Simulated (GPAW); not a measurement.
# SrAlGe (P-6m2) in GPAW: tuning density mixer

Aim: find the choice of density mixer that runs SrAlGe fastest, at PBE. This setting moves, with any that are tied to it; all else stays.

Everything below comes from runs of GPAW 26.7.0. Logs are shortened: lines on timing, memory, paths and dates and some standing lists are left out, and cuts for length are marked. The log counts tension as positive stress, the text compression.

## (1) The structure

Symmetry: P-6m2, No. 187, hexagonal system. The conventional cell has a = 4.297 Å, b = 4.297 Å, c = 4.779 Å, α = 90.00°, β = 90.00°, γ = 120.00°. Around Sr (site symmetry -6m2) lie 6 Ge at 3.44 Å and 6 Al at 3.44 Å. Ge (site symmetry -6m2) is surrounded by 3 Al at 2.48 Å. Al (site symmetry -6m2) has 3 Ge at 2.48 Å as nearest neighbours.

The cell comes from a database or a generator and needn't be the stable form of this composition.

## (2) With density mixer default

run.py reads:

```python
from ase import Atoms
from ase.dft.bandgap import bandgap
from ase.io import write
from ase.units import GPa
from gpaw import GPAW, PW

atoms = Atoms(['Sr', 'Ge', 'Al'],
              cell=[[4.2965194819, 0.0, 0.0],
                    [-2.148259741, 3.7208950192, 0.0],
                    [0.0, 0.0, 4.77902219]],
              scaled_positions=[[0.0, 0.0, 0.0],
                                [0.3333333333, 0.6666666667, 0.5],
                                [0.6666666667, 0.3333333333, 0.5]],
              pbc=True)

calc = GPAW(mode=PW(600),
            xc='PBE',
            kpts={'size': (6, 6, 4), 'gamma': True},
            occupations={'name': 'fermi-dirac', 'width': 0.05},
            nbands=18,
            convergence={'density': 1e-05, 'energy': 1e-05},
            maxiter=100,
            txt='gpaw.txt')
atoms.calc = calc
energy = atoms.get_potential_energy()
forces = atoms.get_forces()
stress = atoms.get_stress()
calc.write('gs.gpw')
write('result.traj', atoms)
print(f'Energy: {energy:.6f} eV')
print('Forces (eV/A):')
print(forces.round(4))
print('Stress (GPa):', (stress / GPa).round(3))
print('Fermi level:', round(calc.get_fermi_level(), 4), 'eV')
print(f'Gap: {bandgap(calc)[0]:.4f} eV, direct: {bandgap(calc, direct=True)[0]:.4f} eV')
```

Potentials or basis: GPAW PAW data sets (gpaw-data 1.2.1), pw.

Command:

```console
> OMP_NUM_THREADS=1 python run.py
```

It took 25 s on 1 thread of Arm Neoverse N1, host not shared; peak memory 0.17 GiB.

Results (log left out):

```yaml
Free_energy: -11.3060 eV
Pressure: 1.1 GPa
Band_gap_on_the_k_mesh: none (metal or under the smearing width)
```

## (3) With density mixer pulay

run.py: that of step 2 with these lines changed.

```diff
@@ -21,2 +21,3 @@
             convergence={'density': 1e-05, 'energy': 1e-05},
+            mixer={'backend': 'pulay'},
             maxiter=100,
```

Potentials or basis: GPAW PAW data sets (gpaw-data 1.2.1), pw.

Command:

```console
> OMP_NUM_THREADS=1 python run.py
```

It took 30 s on 1 thread of Arm Neoverse N1, host not shared; peak memory 0.17 GiB.

Results (log left out):

```yaml
Free_energy: -11.3060 eV
Pressure: 1.1 GPa
Band_gap_on_the_k_mesh: none (metal or under the smearing width)
```

## (4) With density mixer pulay beta=0.02 nmaxold=8 weight=100.0

run.py: that of step 3 with these lines changed.

```diff
@@ -21,3 +21,3 @@
             convergence={'density': 1e-05, 'energy': 1e-05},
-            mixer={'backend': 'pulay'},
+            mixer={'backend': 'pulay', 'beta': 0.02, 'nmaxold': 8, 'weight': 100.0},
             maxiter=100,
```

Command:

```console
> OMP_NUM_THREADS=1 python run.py
```

It took 32 s on 1 thread of Arm Neoverse N1, host not shared; peak memory 0.17 GiB.

Results (log left out):

```
Free energy            : -11.3060 eV
Pressure               : 1.1 GPa
Band gap on the k mesh : none (metal or under the smearing width)
```

## (5) With density mixer pulay beta=0.25 nmaxold=5 weight=1.0

run.py: that of step 4 with these lines changed.

```diff
@@ -21,3 +21,3 @@
             convergence={'density': 1e-05, 'energy': 1e-05},
-            mixer={'backend': 'pulay', 'beta': 0.02, 'nmaxold': 8, 'weight': 100.0},
+            mixer={'backend': 'pulay', 'beta': 0.25, 'nmaxold': 5, 'weight': 1.0},
             maxiter=100,
```

Command:

```console
> OMP_NUM_THREADS=1 python run.py
```

It took 26 s on 1 thread of Arm Neoverse N1, host not shared; peak memory 0.17 GiB.

It converged, with:

```yaml
Free_energy: -11.3060 eV
Pressure: 1.1 GPa
Band_gap_on_the_k_mesh: none (metal or under the smearing width)
```

## (6) With density mixer msr1 nmaxold=20

run.py: that of step 5 with these lines changed.

```diff
@@ -21,3 +21,3 @@
             convergence={'density': 1e-05, 'energy': 1e-05},
-            mixer={'backend': 'pulay', 'beta': 0.25, 'nmaxold': 5, 'weight': 1.0},
+            mixer={'backend': 'msr1', 'nmaxold': 20},
             maxiter=100,
```

Potentials or basis: GPAW PAW data sets (gpaw-data 1.2.1), pw.

Command:

```console
> OMP_NUM_THREADS=1 python run.py
```

Run time: 25 s. Hardware: 1 thread of Arm Neoverse N1, host not shared; peak memory 0.18 GiB.

Results (log left out):

| Item | Value |
| --- | --- |
| Free energy | -11.3060 eV |
| Pressure | 1.1 GPa |
| Band gap on the k mesh | none (metal or under the smearing width) |

## (7) With density mixer msr1 beta=0.15

run.py: that of step 6 with these lines changed.

```diff
@@ -21,3 +21,3 @@
             convergence={'density': 1e-05, 'energy': 1e-05},
-            mixer={'backend': 'msr1', 'nmaxold': 20},
+            mixer={'backend': 'msr1', 'beta': 0.15},
             maxiter=100,
```

Command:

```console
> OMP_NUM_THREADS=1 python run.py
```

Wall time 22 s (1 thread of Arm Neoverse N1, host not shared); peak memory 0.17 GiB.

It converged, with:

```yaml
Free_energy: -11.3060 eV
Pressure: 1.1 GPa
Band_gap_on_the_k_mesh: none (metal or under the smearing width)
```

## (8) With density mixer pulay beta=0.15 nmaxold=20 weight=50.0

run.py: that of step 7 with these lines changed.

```diff
@@ -21,3 +21,3 @@
             convergence={'density': 1e-05, 'energy': 1e-05},
-            mixer={'backend': 'msr1', 'beta': 0.15},
+            mixer={'backend': 'pulay', 'beta': 0.15, 'nmaxold': 20, 'weight': 50.0},
             maxiter=100,
```

Command:

```console
> OMP_NUM_THREADS=1 python run.py
```

Wall time 28 s (1 thread of Arm Neoverse N1, host not shared); peak memory 0.17 GiB.

Results (log left out):

| Item | Value |
| --- | --- |
| Free energy | -11.3060 eV |
| Pressure | 1.1 GPa |
| Band gap on the k mesh | none (metal or under the smearing width) |

## (9) With density mixer msr1 weight=1.0

run.py: that of step 8 with these lines changed.

```diff
@@ -21,3 +21,3 @@
             convergence={'density': 1e-05, 'energy': 1e-05},
-            mixer={'backend': 'pulay', 'beta': 0.15, 'nmaxold': 20, 'weight': 50.0},
+            mixer={'backend': 'msr1', 'weight': 1.0},
             maxiter=100,
```

Potentials or basis: GPAW PAW data sets (gpaw-data 1.2.1), pw.

Command:

```console
> OMP_NUM_THREADS=1 python run.py
```

It took 25 s on 1 thread of Arm Neoverse N1, host not shared; peak memory 0.17 GiB.

It converged, with:

```yaml
Free_energy: -11.3060 eV
Pressure: 1.1 GPa
Band_gap_on_the_k_mesh: none (metal or under the smearing width)
```

## (10) With density mixer msr1 weight=100.0 beta=0.02

run.py: that of step 9 with these lines changed.

```diff
@@ -21,3 +21,3 @@
             convergence={'density': 1e-05, 'energy': 1e-05},
-            mixer={'backend': 'msr1', 'weight': 1.0},
+            mixer={'backend': 'msr1', 'weight': 100.0, 'beta': 0.02},
             maxiter=100,
```

Potentials or basis: GPAW PAW data sets (gpaw-data 1.2.1), pw.

Command:

```console
> OMP_NUM_THREADS=1 python run.py
```

gpaw.txt:

```text
__  _  _
 | _ |_)|_||  |
 |__||  | ||/\| - 26.7.0

Input parameters:
  mode=PW(ecut=600.0),
  convergence={'density': 1e-05, 'energy': 1e-05},
  kpts=MonkhorstPack(size=(6, 6, 4), gamma=True),
  maxiter=100,
  mixer=MSR1(name='msr1', nmaxold=10, beta=0.02, reg=0.005, gb_scale=1.0, max_A=0.75, trust_scale=1.0, soft_lim=4.0, hard_lim=6.0, weight=100.0, sigma=0.015, g_ss=None),
  nbands=18,
  occupations=Occupations(name='fermi-dirac', width=0.05),
  xc=XC(name='PBE')

Diagonalizing LCAO Hamiltonian
Converting LCAO to pw mode

         Ge
             Al

       Sr

Atoms  # Å, Bohr magnetons
|   | symbol |         x |        y |        z |    initial magnetic moments |
|---|--------|-----------|----------|----------|-----------------------------|
| 0 |     Sr |  0.000000 | 0.000000 | 0.000000 | ( 0.0000,  0.0000,  0.0000) |
| 1 |     Ge | -0.000000 | 2.480597 | 2.389511 | ( 0.0000,  0.0000,  0.0000) |
| 2 |     Al |  2.148260 | 1.240298 | 2.389511 | ( 0.0000,  0.0000,  0.0000) |

Unit cell  # Å
| periodic |         x |        y |        z |  lengths |     angles |
|----------|-----------|----------|----------|----------|------------|
|      yes |  4.296519 | 0.000000 | 0.000000 | 4.296519 |  90.000000 |
|      yes | -2.148260 | 3.720895 | 0.000000 | 4.296519 |  90.000000 |
|      yes |  0.000000 | 0.000000 | 4.779022 | 4.779022 | 120.000000 |

Number of symmetries: 12
Symmetry operations  # r_c * U_cc + t_c -> r_c
|    | kind |            matrix            |
|----|------|------------------------------|
|  0 |  σ   |  1, 1, 0,  0,-1, 0,  0, 0, 1 |
|  1 |  C2  |  1, 1, 0,  0,-1, 0,  0, 0,-1 |
|  2 |  E   |  1, 0, 0,  0, 1, 0,  0, 0, 1 |
|  3 |  σ   |  1, 0, 0,  0, 1, 0,  0, 0,-1 |
|  4 |  C3  |  0, 1, 0, -1,-1, 0,  0, 0, 1 |
|  5 |  S3  |  0, 1, 0, -1,-1, 0,  0, 0,-1 |
|  6 |  σ   |  0,-1, 0, -1, 0, 0,  0, 0, 1 |
|  7 |  C2  |  0,-1, 0, -1, 0, 0,  0, 0,-1 |
|  8 |  σ   | -1, 0, 0,  1, 1, 0,  0, 0, 1 |
|  9 |  C2  | -1, 0, 0,  1, 1, 0,  0, 0,-1 |
| 10 |  C3  | -1,-1, 0,  1, 0, 0,  0, 0, 1 |
| 11 |  S3  | -1,-1, 0,  1, 0, 0,  0, 0,-1 |

BZ-sampling:
  Number of BZ points: 144
  Number of IBZ points: 21

  Monkhorst-Pack size: [6, 6, 4]
  Monkhorst-Pack shift: [0.08333333333333333, 0.08333333333333333, 0.125]

K-points  # in reciprocal-cell coordinates
|     |                                coordinates |     weight |
|-----|--------------------------------------------|------------|
|   0 | (  0.00000000,   0.00000000,   0.00000000) | 0.00694444 |
|   1 | (  0.00000000,   0.00000000,   0.25000000) | 0.01388889 |
|   2 | (  0.00000000,   0.00000000,   0.50000000) | 0.00694444 |
|   3 | (  0.16666667,   0.00000000,   0.00000000) | 0.04166667 |
|   4 | (  0.16666667,   0.00000000,   0.25000000) | 0.08333333 |
|   5 | (  0.16666667,   0.00000000,   0.50000000) | 0.04166667 |
|   6 | (  0.33333333,  -0.16666667,   0.00000000) | 0.04166667 |
|   7 | (  0.33333333,  -0.16666667,   0.25000000) | 0.08333333 |
|   8 | (  0.33333333,  -0.16666667,   0.50000000) | 0.04166667 |
|   9 | (  0.33333333,   0.00000000,   0.00000000) | 0.04166667 |
| ... |                                            |            |
|  20 | (  0.50000000,   0.50000000,   0.50000000) | 0.02083333 |

Plane wave coefficients: 2581
Cutoff: 600.0 eV

Spin-components: 1 (collinear spins)
Bands:           18
Projectors:      15
Spin-degeneracy: 2
Datatype:        complex128

Parallelization:
  kpt:    1
  domain: 1
  band:   1

Density:
  Valence electrons: 17.0
  Components: 1
  Grid points: [25 25 27]
  Charge: 0.0  # |e|

Potential:
  Grid points: [25 25 27]

species:
  Sr:
    name:    Strontium
    Z:       38.0
    valence: 10
    core:    28
    charge:  0.0  # [|e|]
    compensation charges:
      type: gauss
      rc: 0.40  # [Å]
      lmax: 2
    cutoffs:
      filter: 2.39  # [Å]
      core: 1.85  # [Å]
    projectors
    | kind |    occ | energy [eV] | rcut [Å] |
    |------|--------|-------------|----------|
    |   4s |  2.000 |     -40.883 |    1.291 |
    |   5s |  2.000 |      -3.525 |    1.291 |
    |   4p |  6.000 |     -22.826 |    1.291 |
    |    p |        |       4.386 |    1.291 |
    |    d |        |       0.000 |    1.254 |

    Using partial waves for Sr as LCAO basis

  Ge:
    name:    Germanium
    Z:       32.0
    valence: 4
    core:    28
    charge:  0.0  # [|e|]
    compensation charges:
      type: gauss
      rc: 0.32  # [Å]
      lmax: 2
    cutoffs:
      filter: 1.77  # [Å]
      core: 3.42  # [Å]
    projectors
    | kind |    occ | energy [eV] | rcut [Å] |
    |------|--------|-------------|----------|
    |   4s |  2.000 |     -11.726 |    1.005 |
    |   4p |  2.000 |      -3.896 |    1.005 |
    |    s |        |      15.485 |    1.005 |
    |    p |        |      23.315 |    1.005 |
    |    d |        |       0.000 |    1.005 |

    Using partial waves for Ge as LCAO basis

  Al:
    name:    Aluminium
    Z:       13.0
    valence: 3
    core:    10
    charge:  0.0  # [|e|]
    compensation charges:
      type: gauss
      rc: 0.34  # [Å]
      lmax: 2
    cutoffs:
      filter: 1.91  # [Å]
      core: 2.36  # [Å]
    projectors
    | kind |    occ | energy [eV] | rcut [Å] |
    |------|--------|-------------|----------|
    |   3s |  2.000 |      -7.753 |    1.085 |
    |   3p |  1.000 |      -2.712 |    1.085 |
    |    s |        |      19.459 |    1.085 |
    |    p |        |      24.499 |    1.085 |
    |    d |        |       0.000 |    1.085 |

    Using partial waves for Al as LCAO basis

Reference energy: -150197.831125  # eV

eigensolver:
  PPCG
  Converge bands: occupied
  niter=2

density mixing:
  MSR1-Mixer
  Pratt-step length: 0.02
  Maximum mixing coefficient: 0.75
  Old densities: 10
  SVD Regularization: 0.005
  Good broyden scale: 1.0
  Trust region scale: 1.0
  Backstep threshold: 4.0
  History deletion threshold: 6.0
  Fourier metric: weight=100.0, sigma=0.015

occupation numbers:
  Fermi-Dirac:
    width: 0.0500  # eV

poisson solver:
  ecut: 4800.0  # eV

xc functional:
  name: PBE with 2 nearest neighbor stencil

convergence criteria:
- Maximum integral of absolute [dens]ity change: 1e-05 electrons / valence electron
- Maximum [total energy] change in last 3 cyles: 1e-05 eV / valence electron
- Maximum integral of absolute [eigenst]ate change: 4e-08 eV^2 / valence electron
maximum number of iterations: 100

SCF iterations
|iter     | |      energy | eigst |  dens |
|---------|-|-------------|-------|-------|
|iter:   1| |  -11.341574 | -0.10 |       |
|iter:   2| |  -11.365262 | -2.02 | -1.14 |
|iter:   3| |  -11.348476 | -3.17 | -1.16 |
|iter:   4| |  -11.311443 | -2.92 | -1.39 |
|iter:   5| |  -11.299228 | -3.13 | -1.85 |
|iter:   6| |  -11.299596 | -4.73 | -2.24 |
|iter:   7| |  -11.299645 | -5.64 | -2.77 |
|iter:   8| |  -11.299648c| -7.11 | -3.61 |
|iter:   9| |  -11.299649c| -8.46c| -4.22 |
|iter:  10| |  -11.299648c| -8.61c| -5.04c|

Converged in 10 steps
Energy contributions relative to reference atoms: (reference = -150197.831125)

Energy contributions:
  Kinetic:          18.646714
  Coulomb:         -13.183745
  Zero:             -0.225312
  External:          0.000000
  Xc:              -16.530992
  Entropy:          -0.012628
  Spinorbit:         0.000000
  ----------------------------
  Free energy:     -11.305962
  Extrapolated:    -11.299648

dipole moment: (-8.218873, -14.733190, -18.763129)  # |e|*Ang

Fermi level: 5.900
Eigenvalues  # (at kpt = [0.000, 0.000, 0.000])
| band index |      eig [eV] | occ [0-2] |
|------------|---------------|-----------|
|          0 |       -29.457 |     2.000 |
|          1 |       -11.580 |     2.000 |
|          2 |       -11.432 |     2.000 |
|          3 |       -11.432 |     2.000 |
|          4 |        -4.293 |     2.000 |
|          5 |         4.241 |     2.000 |
[... 10 lines left out ...]
|         16 |        10.577 |     0.000 |
|         17 |        11.767 |     0.000 |

No gap
No difference between direct/indirect transitions

Forces  # eV/Ang
|        x |       y |       z |
|----------|---------|---------|
|  0.00000 | 0.00000 | 0.00000 |  # Sr   0
| -0.00000 | 0.00000 | 0.00000 |  # Ge   1
|  0.00000 | 0.00000 | 0.00000 |  # Al   2

Stress tensor  # eV/Ang^3
|         x |         y |         z |
|-----------|-----------|-----------|
| -0.009235 | -0.000000 |  0.000000 |
| -0.000000 | -0.009235 |  0.000000 |
|  0.000000 |  0.000000 | -0.001860 |

# Writing to gs.gpw (mode='')
```

Wall time 26 s (1 thread of Arm Neoverse N1, host not shared); peak memory 0.17 GiB.

What came out:

```
Free energy            : -11.3060 eV
Pressure               : 1.1 GPa
Band gap on the k mesh : none (metal or under the smearing width)
```

## (11) Result

| density mixer | energy less the last converged row (meV/atom) | SCF cycles | wall time (s) | peak memory (GiB) |
| --- | --- | --- | --- | --- |
| default | 0.00 | 10 | 25 | 0.17 |
| pulay | 0.00 | 13 | 30 | 0.17 |
| pulay beta=0.02 nmaxold=8 weight=100.0 | 0.00 | 14 | 32 | 0.17 |
| pulay beta=0.25 nmaxold=5 weight=1.0 | 0.00 | 11 | 26 | 0.17 |
| msr1 nmaxold=20 | 0.00 | 10 | 25 | 0.18 |
| msr1 beta=0.15 | 0.00 | 9 | 22 | 0.17 |
| pulay beta=0.15 nmaxold=20 weight=50.0 | 0.00 | 12 | 28 | 0.17 |
| msr1 weight=1.0 | 0.00 | 10 | 25 | 0.17 |
| msr1 weight=100.0 beta=0.02 | 0.00 | 10 | 26 | 0.17 |

Fastest here: msr1 beta=0.15 (22 s), level within noise with default, pulay beta=0.25 nmaxold=5 weight=1.0, msr1 nmaxold=20, msr1 weight=1.0, msr1 weight=100.0 beta=0.02; slowest of those that converged: pulay beta=0.02 nmaxold=8 weight=100.0 (32 s). These are single runs, one after another on one machine, so differences under about a fifth mean little.
